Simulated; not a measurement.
## LiVOF4, one structure, two calculations

Cell: a computed structure from the Materials Project (it need not be an observed phase), taken as it stands.

Space group Cmc2_1 (No. 36); a = 3.6216, b = 10.2146, c = 10.2456 Å.

```csv
site,Wyckoff,site symmetry,x,y,z
Li,4a,m..,0.5000,0.6165,0.4389
V,4a,m..,0.5000,0.6902,0.7482
O,4a,m..,0.5000,0.8009,0.2612
F7,4a,m..,0.5000,0.8226,0.8836
F8,4a,m..,0.5000,0.8076,0.6172
F9,4a,m..,0.5000,0.5555,0.8684
F10,4a,m..,0.5000,0.5643,0.6212
```

One atom of each set is listed; the run and its k-mesh use a cell of 14 atoms with edges of 5.42, 5.42, 10.25 Å.

First run. Method: Kohn–Sham DFT, PBE, plane waves and PAW, scalar-relativistic, 420 eV cutoff, Γ-centred 6×6×2 k-points, Fermi–Dirac smearing 0.02 eV.

```json
{"site": "Li", "V_zz (10²¹ V/m²)": "-0.054", "η": "0.12"}
{"site": "V", "V_zz (10²¹ V/m²)": "-6.15", "η": "0.90"}
{"site": "O", "V_zz (10²¹ V/m²)": "2.72", "η": "0.70"}
{"site": "F7", "V_zz (10²¹ V/m²)": "7.85", "η": "0.02"}
{"site": "F8", "V_zz (10²¹ V/m²)": "6.76", "η": "0.60"}
{"site": "F9", "V_zz (10²¹ V/m²)": "8.05", "η": "0.47"}
{"site": "F10", "V_zz (10²¹ V/m²)": "8.25", "η": "0.14"}
```

Second run. The same atoms and settings, except that the cutoff is 300 eV.

**Question.** Given the first result, estimate the second.

**Answer.** 

| site | V_zz | η | change of V_zz |
| --- | --- | --- | --- |
| Li | -0.060 | 0.14 | -0.01 |
| V | -5.94 | 0.94 | +0.21 |
| O | 2.40 | 0.76 | -0.32 |
| F7 | 7.37 | 0.01 | -0.48 |
| F8 | 6.35 | 0.60 | -0.41 |
| F9 | 7.52 | 0.48 | -0.53 |
| F10 | 7.74 | 0.14 | -0.51 |

The largest change of V_zz is on F9, from 8.05 to 7.52. In per cent, |V_zz| changes by -4 on V, -12 on O, -7 to -6 on F (all sites that start above 0.5).

With these PAW files V_zz is typically within 2 to 3 % of all-electron values, but misses above 10 % occur on Li.
For the first run: The largest force is 0.5 eV/Å, so the atoms aren't at the calculated equilibrium and relaxing them would move these values.
For the second run: The largest force is 0.7 eV/Å, so the atoms aren't at the calculated equilibrium and relaxing them would move these values.

Cost: of two timed runs behind this (inputs of 14 atoms), the shorter took 27 s of wall time and the longer 36 s, on one thread of Arm Neoverse V2. Launch command: `dft run input.yaml --threads 1 --pin off --max-ram 2560MiB --backend cpu --events-out ev --progress --plain --runs-dir out`. The hosts were shared, so the times are rough. The program was a development build.
